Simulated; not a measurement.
The system is YbB6.

```
Yb B
1.0
     4.14440    0.00000    0.00000
     0.00000    4.14440    0.00000
     0.00000    0.00000    4.14440
Yb B
1 6
Cartesian
  0.0000 0.0000 0.0000
  2.0722 2.0722 3.2865
  2.0722 2.0722 0.8579
  2.0722 3.2865 2.0722
  3.2865 2.0722 2.0722
  2.0722 0.8579 2.0722
  0.8579 2.0722 2.0722
```

Base run:

| Property | Result |
| --- | --- |
| Program | unnamed code |
| Functional | PBEsol |
| Potentials or basis | built-in PAW |
| Cutoff | 420 eV (not typed: the program's choice for these potentials) |
| k mesh | 7 × 7 × 7 |
| Occupations | fermi-dirac, width 0.05 eV |
| Spin | collinear spin, ferromagnetic start |
| Starting moments | [1.0, 0.0, 0.0, 0.0, 0.0, 0.0, 0.0] μB |
| Hubbard terms | Yb f U = 2 eV |

Its results: band gap on the k mesh 0.16 eV, indirect (least direct gap 0.26 eV); pressure -2.0 GPa; net moment 0.00 μB per cell; largest force 1.540 eV/Å.

**Question.** The run is repeated on the same cell with these changes: hubbard terms from Yb f U = 2 eV to Yb f U = 5 eV. What comes out?

**Answer.** Band gap on the k mesh 0.10 eV, direct; pressure -1.0 GPa; net moment 0.00 μB per cell; largest force 1.476 eV/Å.

Caveats: the magnetic or orbital state may not be the lowest; odd divisions of the mesh miss points on the zone boundary, where band edges often lie, so the gap on the mesh can be too wide; spin-orbit coupling is left out, which moves the levels of the heavy elements; the PAW data sets come from PBE, with cores solved anew for the run's functional, which leaves a small shift of forces and pressure; forces of over 1 eV/Å show positions far from the minimum, so gaps and moduli don't describe the material at rest; the density of states is complete only up to the lowest level of the last band computed.

A k mesh can miss the band edges.

Cost: of two timed runs behind this (inputs of 7 atoms), the shorter took 23 s of wall time and the longer 24 s, on 4 threads of Arm Neoverse V2. Launch command: `dft run input.yaml --threads 4 --pin off --max-ram 11264MiB --backend cpu --events-out ev --progress --plain --runs-dir out`. The hosts were shared, so the times are rough. The program was a development build.
